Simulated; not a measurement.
A film clamped to a substrate in Li₂Se

The calculation used DFT r2SCAN, scalar-relativistic, plane waves, PAW. The runs took a 500 eV cutoff, a Γ-centred 8×8×8 mesh and Gaussian smearing (0.05 eV). No spin polarisation. Energies are free energies at this smearing, counted from the undisturbed cell; pressure is positive in compression.

The starting cell (as given, not relaxed at this level; it stands at -0.3 GPa):

```yaml
crystal:
  lattice:
    - [0.00000, 3.00250, 3.00250]
    - [3.00250, 0.00000, 3.00250]
    - [3.00250, 3.00250, 0.00000]
  atoms:
    - { symbol: Li, position: [0.25000, 0.25000, 0.25000] }
    - { symbol: Li, position: [0.75000, 0.75000, 0.75000] }
    - { symbol: Se, position: [0.00000, 0.00000, 0.00000] }
```

The cell (3 atoms, V0 = 54.14 Å³) is strained by p along both x and y and by q along z, fractional coordinates fixed. τp = (1/V0) ∂E/∂p = (σxx + σyy)(1 + p)(1 + q) and τq = (1/V0) ∂E/∂q = σzz(1 + p)², with tension positive.

| p | q | ΔE (meV/atom) | τp (GPa) | τq (GPa) |
| --- | --- | --- | --- | --- |
| 0.000 | 0.000 | 0.00 | 0.68 | 0.34 |
| -0.025 | 0.000 | 4.41 | -3.93 | -0.59 |
| 0.025 | 0.000 | 7.68 | 4.67 | 1.09 |
| 0.000 | -0.025 | 1.52 | -0.22 | -1.44 |
| 0.000 | 0.025 | 3.34 | 1.46 | 2.01 |

Q: Get the second derivatives of the energy density.

A: Central differences give A = ∂τp/∂p = 172 GPa (C11 + C22 + 2 C12), C = ∂τq/∂q = 69 GPa (C33) and the cross term B = ∂τq/∂p = 34 GPa (C13 + C23); ∂τp/∂q = 34 GPa must equal B, and any difference shows higher-order terms. The ions are clamped. In a cubic crystal C11 = C = 69, C12 = B/2 = 16.8 GPa and A should be 2(C11 + C12) = 172 GPa; the bulk modulus is (C11 + 2 C12)/3 = 34 GPa.

Q: A film of this crystal grows with z along the normal on a substrate that imposes p. How does its thickness respond, and what does the misfit cost?

A: Count p and q from the stress-free cell. A free surface needs τq = 0, so q = −(B/C) p = -0.49 p. The energy density left is (A − B²/C) p²/2 = M p², with the biaxial modulus M = 78 GPa; a misfit of 1 % costs 0.88 meV/atom, against 0.97 meV/atom if the thickness were held.

At p = 0.050 the energies along q are 25.1 (q = -0.050), 23.2 (q = -0.025), 25.8 (q = 0.000), 32.6 (q = 0.025), 43.3 (q = 0.050) meV/atom.

Q: Does the linear rule hold at this misfit?

A: A parabola through the lowest point and its neighbours has its minimum at q = -0.027, 23.2 meV/atom. With the stress left in the starting cell, τp0 and τq0, linear elasticity gives q = −(τq0 + Bp)/C = -0.029 and E = V0(τp0 p + τq0 q + Ap²/2 + Bpq + Cq²/2)/N = 24.7 meV/atom. The two agree within a tenth in energy.

Time and hardware: 23 of the runs behind this (r2SCAN single point; inputs of 3 atoms) needed 3.4 to 8.5 s of wall time each (median 6.7 s), on one thread of Arm Neoverse N1 or Arm Neoverse V1. Launch command of the longest: `dft run input.yaml --threads 1 --pin off --max-ram 2560MiB --backend cpu --events-out ev --progress --plain --runs-dir out`. The hosts were shared, so the times are rough. The program was a development build.
